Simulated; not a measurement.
**A plane-wave run on NaGdS₂**

The input, for the program (plane waves, PAW):

```yaml
crystal:
  lattice:
    - [1.99489607, 1.15175192, 6.60044242]
    - [-3.98979215, 2.30350384, 13.20088484]
    - [0.0, -2.30351378, 6.60044242]
  atoms:
    - { symbol: Na, position: [0.0, 0.0, 0.0] }
    - { symbol: Na, position: [0.0, 0.5, 0.0] }
    - { symbol: Gd, position: [0.5, 0.25, 0.5] }
    - { symbol: Gd, position: [0.5, 0.75, 0.5] }
    - { symbol: S, position: [0.24472, 0.12236, 0.24472] }
    - { symbol: S, position: [0.24472, 0.62236, 0.24472] }
    - { symbol: S, position: [0.75528, 0.37764, 0.75528] }
    - { symbol: S, position: [0.75528, 0.87764, 0.75528] }
  symmetry: { detect: false, time_reversal: true }
kpoints:
  mp_grid: { grid: [5, 3, 5], shift: [0, 0, 0] }
  band_path:
    path:
      - [0.0, 0.0, 0.0]
      - [0.5, 1.0, 0.5]
      - [0.81303382, 0.37393235, 0.5]
      - [0.49999986, -0.37393169, 0.18696607]
      - [0.49999971, -1.1e-07, -3.7e-07]
      - [0.0, 0.0, 0.0]
      - [0.34348285, -0.6869657, 0.0]
      - [0.65651684, 3.3e-07, 0.34348304]
      - [0.50000006, 5.8e-07, 0.50000037]
      - [0.0, 0.0, 0.0]
    npoints: 6
magnetization:
  spin_polarized: true
scf:
  occupations: { method: fermi_dirac }
  lower_state_search: "off"
  max_iter: 200
hamiltonian:
  pseudopotentials: { kind: paw }
  xc: pbe
  hubbard:
    projectors: all-electron-ortho-atomic
    sites: [{ species: Gd, l: f, u_eff: 6.74 }]
basis:
  ecutwfc: 420
  fft_grid_basis: typed
output:
  forces: true
  stress: true
  eigenvalues: true
  bader: true
  populations: true
  elf: true
  write_potential: true
  volumetric_format: npy
  dos:
    e_range: [-12, 8]
    de: 0.05
    projected: { site_lists: { Gd: [Gd], Na: [Na], S: [S] } }
checkpoint:
  read: saved_state
```

The saved state is an earlier solution for the same cell, perhaps on another mesh. Magnetic state (reached from a saved solution, and it need not be the lowest): Gd3 down, Gd4 up.

Output (shortened):

```
Magnetization:  0.0000 μB (39.0000 up, 39.0000 down)
Absolute magnetization: 14.3038 μB (∫|ρ↑−ρ↓|, with the PAW one-centre terms)
Spin contamination: 7.0215 ħ² per cell (⟨S²⟩ above its minimum at these occupations)
Per-site moments (μB) at R_I (Å): [(-1.141e-10, 1.1945), (-3.122e-10, 1.1945), (-6.9850, 1.1443), (6.9850, 1.1443), (0.0126, 1.1443), (-0.0126, 1.1443), (0.0126, 1.1443), (-0.0126, 1.1443)]
Free energy (F): -25259.8628 eV
Harris-Foulkes:  -25259.8628 eV  (|F-HF|=8.48e-9)
Internal energy: -25259.8628 eV  (E = F + TS)
E sigma→0 (E₀):  -25259.8628 eV
Entropy (-TS):    0.0000 eV (-0.001 meV/atom)
Fermi energy:    7.7809 eV
--- Per-component energies (eV) ---
  E_band       = -588.5051
  E_kinetic    = 1483.1069
  E_local      = -7922.9385  (includes V_loc(G=0)·N_el)
  E_nonlocal   = 913.9018
  E_hartree    = 3125.8321
  E_xc         = -940.3997
  E_vxc        = -965.2854  (∫ρ·V_xc dr)
  E_hubbard    = 0.2385  (on-site DFT+U / exact-exchange correction)
  E_vhub       = -46.9052  (the Hubbard potential's part of the band-sum identity)
  E_paw        = -15822.6542  (= ΣΔE_a)
  E_vpaw       = -302.0466  (= ΣTr[D̂ρ^β])
  E_aug_tail   =  0.0000  (compensation charges beyond the density's cutoff)
  E_ewald      = -6096.9496
  E_smearing   =  0.0000  (= −TS)
--- Forces (eV/Å), atoms counted from 1 ---
  atom   1  Na     0.0000     0.0000     0.0000
  atom   2  Na     0.0000     0.0000     0.0000
  atom   3  Gd     0.0000     0.0000     0.0000
  atom   4  Gd     0.0000     0.0000     0.0000
  atom   5  S      0.0016    -0.0009    -0.0730
  atom   6  S      0.0016    -0.0009    -0.0730
  atom   7  S     -0.0016     0.0009     0.0730
  atom   8  S     -0.0016     0.0009     0.0730
--- Stress (GPa, compression-positive) ---
        1.8501       0.0150       0.0119
        0.0150       1.8673      -0.0069
        0.0119      -0.0069       1.2723
  P = ⅓ Tr σ = 1.6632 GPa (16.632 kbar)
--- Löwdin populations: 8 sites ---
  site symbol       q [e]    m [muB]
     0     Na      8.3227     0.0000
     1     Na      8.3227     0.0000
     2     Gd     17.3842    -7.0898
     3     Gd     17.3842     7.0898
     4      S      6.6029     0.0154
     5      S      6.6029    -0.0154
     6      S      6.6029     0.0154
     7      S      6.6029    -0.0154
  spilling = 0.0022 (of n_electrons = 78.0000)
--- Bader charges: 8 sites ---
  site symbol  charge [e]  shift [e]    m [muB]
     0     Na      0.8482     0.0001     0.0000
     1     Na      0.8482     0.0001     0.0000
     2     Gd      1.8614     0.0001    -7.0536
     3     Gd      1.8614     0.0001     7.0536
     4      S     -1.3548     0.0001     0.0079
     5      S     -1.3548     0.0001    -0.0079
     6      S     -1.3548     0.0001     0.0079
     7      S     -1.3548     0.0001    -0.0079
```

Total energies depend on the potentials used, so only differences within one code and one set of settings carry meaning.

Origin: a database entry at a rescaled volume.

Timing: the run behind this (8 atoms in its input) took 75 s (wall time) on one thread (processor not recorded). The program was a development build.
